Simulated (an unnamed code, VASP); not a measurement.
# HfB, level by level in two programs

```
CELL_PARAMETERS angstrom
0.00000 2.34040 2.34040
2.34040 0.00000 2.34040
2.34040 2.34040 0.00000
ATOMIC_POSITIONS crystal
Hf 0.50000 0.50000 0.50000
B 0.00000 0.00000 0.00000
```

Single points on this cell with VASP 6.6.1 and the unnamed code. Each row is one pair of runs. Alike in all rows: spin: off; k mesh: 10 × 10 × 10; smearing: fermi-dirac, width 0.05 eV.

| level | VASP's potentials, cutoff | unnamed code's potentials, cutoff | gap on the k mesh at the Fermi level (eV), VASP | gap on the k mesh at the Fermi level (eV), the unnamed code | pressure (GPa), VASP | pressure (GPa), the unnamed code |
| --- | --- | --- | --- | --- | --- | --- |
| LDA | VASP PAW LDA potentials, release 64 (Hf_pv, B), 520 eV | unnamed-code PAW, 420 eV | none | none | 10.0 | 8.7 |
| PBE | VASP PAW PBE potentials, release 64 (Hf_pv, B), 520 eV | unnamed-code PAW, 420 eV | none | none | 20.2 | 19.6 |
| r2SCAN | VASP PAW PBE potentials, release 64 (Hf_pv, B), 520 eV | unnamed-code PAW, 500 eV | none | none | 19.2 | 18.8 |

Pressure (GPa): the two programs differ by at most 1.37.

A gap of «none» marks a metal or a gap that the smearing closes.

Caveats: so large a pressure means that the cell lies far from this level's equilibrium, or that cutoff or potentials fall short (VASP); the potentials were made for another functional, which shifts forces and pressure (VASP); the PAW data sets come from PBE, with cores solved anew for the run's functional, which leaves a small shift of forces and pressure (unnamed code).

Wall times: LDA single point in the unnamed code, 0.73 s on 2 threads. Between them, the runs used 1 to 2 threads of various AMD EPYC and Intel Xeon processors. The times give a sense of scale, and aren't a controlled comparison. The hosts were shared, and the unnamed code was a development build.
